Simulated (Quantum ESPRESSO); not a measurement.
# HfN (Fm-3m) in Quantum ESPRESSO: a series of runs, part 2 of 3

Quantum ESPRESSO 7.5. The steps go on from the part before.

## 3. Phonons, PW91

pw.in reads:

```
&CONTROL
  calculation = 'scf'
  prefix = 'pwscf'
  outdir = './tmp'
  pseudo_dir = './pseudo'
  tprnfor = .true.
  tstress = .true.
  disk_io = 'low'
/
&SYSTEM
  ibrav = 0
  nat = 2
  ntyp = 2
  ecutwfc = 84
  nbnd = 15
  input_dft = 'pw91'
  occupations = 'smearing'
  smearing = 'mv'
  degauss = 0.01469973
/
&ELECTRONS
  conv_thr = 4d-10
  electron_maxstep = 120
  mixing_beta = 0.5
/
ATOMIC_SPECIES
Hf   178.4900 Hf.upf
N     14.0070 N.upf
CELL_PARAMETERS angstrom
   0.0000000000    2.2560000000    2.2560000000
   2.2560000000    0.0000000000    2.2560000000
   2.2560000000    2.2560000000    0.0000000000
ATOMIC_POSITIONS crystal
Hf     0.0000000000    0.0000000000    0.0000000000
N      0.5000000000    0.5000000000    0.5000000000
K_POINTS automatic
8 8 8 0 0 0
```

relax.in reads:

```
&CONTROL
  calculation = 'vc-relax'
  prefix = 'pwscf'
  outdir = './tmp'
  pseudo_dir = './pseudo'
  tprnfor = .true.
  tstress = .true.
  disk_io = 'low'
  nstep = 40
  forc_conv_thr = 0.0001
  etot_conv_thr = 1d-06
/
&SYSTEM
  ibrav = 0
  nat = 2
  ntyp = 2
  ecutwfc = 84
  nbnd = 15
  input_dft = 'pw91'
  occupations = 'smearing'
  smearing = 'mv'
  degauss = 0.01469973
/
&ELECTRONS
  conv_thr = 4d-10
  electron_maxstep = 120
  mixing_beta = 0.5
/
&IONS
  ion_dynamics = 'bfgs'
/
&CELL
  cell_dynamics = 'bfgs'
  press = 0
  press_conv_thr = 0.2
/
ATOMIC_SPECIES
Hf   178.4900 Hf.upf
N     14.0070 N.upf
CELL_PARAMETERS angstrom
   0.0000000000    2.2560000000    2.2560000000
   2.2560000000    0.0000000000    2.2560000000
   2.2560000000    2.2560000000    0.0000000000
ATOMIC_POSITIONS crystal
Hf     0.0000000000    0.0000000000    0.0000000000
N      0.5000000000    0.5000000000    0.5000000000
K_POINTS automatic
8 8 8 0 0 0
```

scf2.in reads:

```
&CONTROL
  calculation = 'scf'
  prefix = 'pwscf'
  outdir = './tmp'
  pseudo_dir = './pseudo'
  tprnfor = .true.
  tstress = .true.
  disk_io = 'low'
/
&SYSTEM
  ibrav = 0
  nat = 2
  ntyp = 2
  ecutwfc = 84
  nbnd = 15
  input_dft = 'pw91'
  occupations = 'smearing'
  smearing = 'mv'
  degauss = 0.01469973
/
&ELECTRONS
  conv_thr = 1d-13
  electron_maxstep = 120
  mixing_beta = 0.5
  startingpot = 'file'
  startingwfc = 'file'
/
ATOMIC_SPECIES
Hf   178.4900 Hf.upf
N     14.0070 N.upf
CELL_PARAMETERS angstrom
   0.0000000000    2.2720974711    2.2720974711
   2.2720974711    0.0000000000    2.2720974711
   2.2720974711    2.2720974711    0.0000000000
ATOMIC_POSITIONS crystal
Hf     0.0000000000    0.0000000000    0.0000000000
N      0.5000000000    0.5000000000    0.5000000000
K_POINTS automatic
8 8 8 0 0 0
```

ph.in reads:

```
phonons of HfN
&INPUTPH
  prefix = 'pwscf'
  outdir = './tmp'
  tr2_ph = 1d-18
  fildyn = 'dyn'
  niter_ph = 90
  alpha_mix(1) = 0.4
/
0.0000000000 0.0000000000 0.0000000000
```

dynmat.in reads:

```
&INPUT
  fildyn = 'dyn'
  asr = 'crystal'
  filout = 'dynmat.disp'
  fileig = 'dynmat.eig'
/
```

Potentials or basis: PseudoDojo 0.4.1 SR PBE standard.

On the command line:

```bash
> OMP_NUM_THREADS=1 pw.x -in pw.in > pw.out
> OMP_NUM_THREADS=1 pw.x -in relax.in > relax.out
> OMP_NUM_THREADS=1 pw.x -in scf2.in > scf2.out
> OMP_NUM_THREADS=1 ph.x -in ph.in > ph.out
> OMP_NUM_THREADS=1 dynmat.x -in dynmat.in > dynmat.out
```

pw.out:

```text
This program is part of the open-source Quantum ESPRESSO suite
     for quantum simulation of materials; please cite
         "P. Giannozzi et al., J. Phys.:Condens. Matter 21 395502 (2009);
         "P. Giannozzi et al., J. Phys.:Condens. Matter 29 465901 (2017);
         "P. Giannozzi et al., J. Chem. Phys. 152 154105 (2020);
     in publications or presentations arising from this work. More details at

     IMPORTANT: XC functional enforced from input :
     Exchange-correlation= PW91
                           (   1   4   2   2   0   0   0)
     Any further DFT definition will be discarded
     Please, verify this is what you really want

     Message from routine setup:
     using ibrav=0 with symmetry is DISCOURAGED, use correct ibrav instead

     G-vector sticks info
     --------------------
     sticks:   dense  smooth     PW     G-vecs:    dense   smooth      PW
     Sum         847     847    253                16145    16145    2733

     Using Slab Decomposition

     bravais-lattice index     =            0
     lattice parameter (alat)  =       6.0291  a.u.
     unit-cell volume          =     154.9687 (a.u.)^3
     number of atoms/cell      =            2
     number of atomic types    =            2
     number of electrons       =        17.00
     number of Kohn-Sham states=           15
     kinetic-energy cutoff     =      84.0000  Ry
     charge density cutoff     =     336.0000  Ry
     scf convergence threshold =      4.0E-10
     mixing beta               =       0.5000
     number of iterations used =            8  plain     mixing
     Exchange-correlation= PW91
                           (   1   4   2   2   0   0   0)

     celldm(1)=   6.029107  celldm(2)=   0.000000  celldm(3)=   0.000000
     celldm(4)=   0.000000  celldm(5)=   0.000000  celldm(6)=   0.000000

     crystal axes: (cart. coord. in units of alat)
               a(1) = (   0.000000   0.707107   0.707107 )
               a(2) = (   0.707107   0.000000   0.707107 )
               a(3) = (   0.707107   0.707107   0.000000 )

     reciprocal axes: (cart. coord. in units 2 pi/alat)
               b(1) = ( -0.707107  0.707107  0.707107 )
               b(2) = (  0.707107 -0.707107  0.707107 )
               b(3) = (  0.707107  0.707107 -0.707107 )

     PseudoPot. # 1 for Hf read from file:
     Hf.upf
[... 25 lines left out ...]

     48 Sym. Ops., with inversion, found

   Cartesian axes

     site n.     atom                  positions (alat units)
         1        Hf     tau(   1) = (   0.0000000   0.0000000   0.0000000  )
         2        N      tau(   2) = (   0.7071068   0.7071068   0.7071068  )

     number of k points=    29  Marzari-Vanderbilt smearing, width (Ry)=  0.0147
                       cart. coord. in units 2pi/alat
        k(    1) = (   0.0000000   0.0000000   0.0000000), wk =   0.0039062
        k(    2) = (   0.0883883   0.0883883  -0.0883883), wk =   0.0312500
        k(    3) = (   0.1767767   0.1767767  -0.1767767), wk =   0.0312500
        k(    4) = (   0.2651650   0.2651650  -0.2651650), wk =   0.0312500
        k(    5) = (  -0.3535534  -0.3535534   0.3535534), wk =   0.0156250
        k(    6) = (   0.1767767   0.0000000   0.0000000), wk =   0.0234375
[... 21 lines left out ...]
        k(   28) = (  -0.7071068   0.1767767  -0.0000000), wk =   0.0468750
        k(   29) = (  -0.7071068   0.3535534   0.0000000), wk =   0.0234375

     Dense  grid:    16145 G-vectors     FFT dimensions: (  36,  36,  36)

     Initial potential from superposition of free atoms

     starting charge      16.9981, renormalised to      17.0000
     Starting wfcs are   14 randomized atomic wfcs +    1 random wfcs

     Self-consistent Calculation

     iteration #  1     ecut=    84.00 Ry     beta= 0.50
     Davidson diagonalization with overlap
     ethr =  1.00E-02,  avg # of iterations =  4.4

     total energy              =    -133.75615955 Ry
     estimated scf accuracy    <       0.55422315 Ry
[... 71 lines left out ...]
     iteration # 12     ecut=    84.00 Ry     beta= 0.50
     Davidson diagonalization with overlap
     ethr =  5.19E-12,  avg # of iterations =  1.0

     End of self-consistent calculation

          k = 0.0000 0.0000 0.0000 (  1989 PWs)   bands (ev):

   -43.9555 -12.3355 -12.3355 -12.3355   1.2907  15.7853  15.7853  15.7853
    18.4449  18.4449  18.4449  20.6491  20.7695  20.7695  28.4399
[... 93 lines left out ...]
   -43.8746 -13.0032 -12.8734 -12.5692   2.9429  12.4500  13.2724  13.8191
    17.9607  22.6764  23.2526  24.8391  25.4647  27.8065  29.8883

          k =-0.7071 0.0000 0.0000 (  2044 PWs)   bands (ev):

   -43.8730 -13.1393 -12.6478 -12.6478   2.3609  13.3910  14.9935  15.1119
    15.1119  22.9041  24.3197  24.3197  24.4165  26.8445  27.9147

          k = 0.3536 0.1768 0.0000 (  2016 PWs)   bands (ev):
[... 26 lines left out ...]
   -43.8789 -13.0019 -12.8402 -12.5483   3.2306  11.6969  13.2025  13.3223
    20.1402  20.4943  23.3511  24.0946  26.4740  29.3900  29.9115

          k =-0.7071 0.1768-0.0000 (  2020 PWs)   bands (ev):

   -43.8729 -13.0696 -12.7221 -12.6671   2.6604  13.3225  13.7394  13.8032
    17.1590  22.7866  23.7564  24.3277  25.1616  27.3326  29.1092

          k =-0.7071 0.3536 0.0000 (  1984 PWs)   bands (ev):

   -43.8729 -12.8982 -12.8982 -12.6863   2.9942  12.6136  13.3263  13.3263
    19.9339  19.9339  24.3358  24.3568  24.9929  29.2793  31.3649

     the Fermi energy is    18.8200 ev

!    total energy              =    -133.96647079 Ry
     estimated scf accuracy    <          3.6E-10 Ry
     smearing contrib. (-TS)   =      -0.00025091 Ry
     internal energy E=F+TS    =    -133.96621988 Ry

     The total energy is F=E-TS. E is the sum of the following terms:
     one-electron contribution =      -6.33574986 Ry
     hartree contribution      =      13.58215144 Ry
     xc contribution           =     -35.00074608 Ry
     ewald contribution        =    -106.21187538 Ry

     convergence has been achieved in  12 iterations

     Forces acting on atoms (cartesian axes, Ry/au):

     atom    1 type  1   force =    -0.00000000   -0.00000000    0.00000000
     atom    2 type  2   force =     0.00000000    0.00000000   -0.00000000

     Total force =     0.000000     Total SCF correction =     0.000000

     Computing stress (Cartesian axis) and pressure

          total   stress  (Ry/bohr**3)                   (kbar)     P=       59.70
   0.00040583  -0.00000000  -0.00000000           59.70       -0.00       -0.00
  -0.00000000   0.00040583   0.00000000           -0.00       59.70        0.00
  -0.00000000   0.00000000   0.00040583           -0.00        0.00       59.70

=------------------------------------------------------------------------------=
   JOB DONE.
=------------------------------------------------------------------------------=
```

relax.out:

```text
This program is part of the open-source Quantum ESPRESSO suite
     for quantum simulation of materials; please cite
         "P. Giannozzi et al., J. Phys.:Condens. Matter 21 395502 (2009);
         "P. Giannozzi et al., J. Phys.:Condens. Matter 29 465901 (2017);
         "P. Giannozzi et al., J. Chem. Phys. 152 154105 (2020);
[... 1545 lines left out ...]
   0.00000000   0.00000042   0.00000000            0.00        0.06        0.00
   0.00000000   0.00000000   0.00000042            0.00        0.00        0.06

=------------------------------------------------------------------------------=
   JOB DONE.
=------------------------------------------------------------------------------=
```

scf2.out:

```text
This program is part of the open-source Quantum ESPRESSO suite
     for quantum simulation of materials; please cite
         "P. Giannozzi et al., J. Phys.:Condens. Matter 21 395502 (2009);
         "P. Giannozzi et al., J. Phys.:Condens. Matter 29 465901 (2017);
         "P. Giannozzi et al., J. Chem. Phys. 152 154105 (2020);
[... 319 lines left out ...]
  -0.00000000   0.00000042  -0.00000000           -0.00        0.06       -0.00
  -0.00000000  -0.00000000   0.00000042           -0.00       -0.00        0.06

=------------------------------------------------------------------------------=
   JOB DONE.
=------------------------------------------------------------------------------=
```

Run time: 2 min. Hardware: 1 thread of Intel Xeon 6975P-C (Granite Rapids), shared host; peak memory 0.07 GiB.

Results:

```
Free energy                            : -1822.7158 eV
Relaxed volume                         : 11.73 Å³/atom
Relaxed cell                           : a = 3.213 Å, b = 3.213 Å, c = 3.213 Å, α = 60.00°, β = 60.00°, γ = 60.00°
Space group after relaxing (to 0.05 Å) : Fm-3m (No. 225)
Pressure after relaxing                : 0.0 GPa
Band gap on the k mesh                 : none (metal or under the smearing width)
Highest phonon frequency at Γ          : 485 cm⁻¹
```

The path:
| step | energy change (eV) | largest force (eV/Å) | pressure (GPa) | volume (Å³) |
| --- | --- | --- | --- | --- |
| 1 | 0.0000 | 0.0000 | 5.97 | 22.96 |
| 2 | -0.0075 | 0.0000 | -2.35 | 23.67 |
| 3 | -0.0091 | 0.0000 | -0.08 | 23.47 |
| 4 | -0.0091 | 0.0000 | 0.00 | 23.46 |

Final structure:
```
CELL_PARAMETERS angstrom
0.00000 2.27210 2.27210
2.27210 0.00000 2.27210
2.27210 2.27210 0.00000
ATOMIC_POSITIONS crystal
Hf 0.00000 0.00000 0.00000
N 0.50000 0.50000 0.50000
```

Levels at points of the mesh, in eV from the Fermi level:
| k point | band 5 | band 6 | band 7 | band 8 | band 9 | band 10 | band 11 | band 12 | band 13 | band 14 |
| --- | --- | --- | --- | --- | --- | --- | --- | --- | --- | --- |
| (0.00, 0.00, 0.00) | -17.40 | -3.01 | -3.01 | -3.01 | -0.36 | -0.36 | -0.36 | 1.63 | 1.90 | 1.90 |
| (0.00, 0.00, -0.50) | -14.77 | -8.80 | -6.14 | -6.14 | 3.15 | 3.57 | 3.57 | 4.40 | 8.57 | 8.57 |
| (0.00, -0.50, -0.50) | -16.34 | -5.43 | -3.73 | -3.69 | -3.69 | 3.97 | 5.34 | 5.34 | 5.35 | 7.75 |

Phonon frequencies in cm⁻¹ (negative: imaginary):
```tsv
q point	frequencies
(0.000, 0.000, 0.000)	15 15 15 485 485 485
```

Optical modes at Γ, degenerate ones joined:
| cm⁻¹ | components | symmetry | active in |
| --- | --- | --- | --- |
| 481 | 3 | T1u | IR |

Caveat: the mesh is thin for the phonons of a metal; the potentials were made for another functional, which shifts forces and pressure.

(Continued in part 3 of 3.)
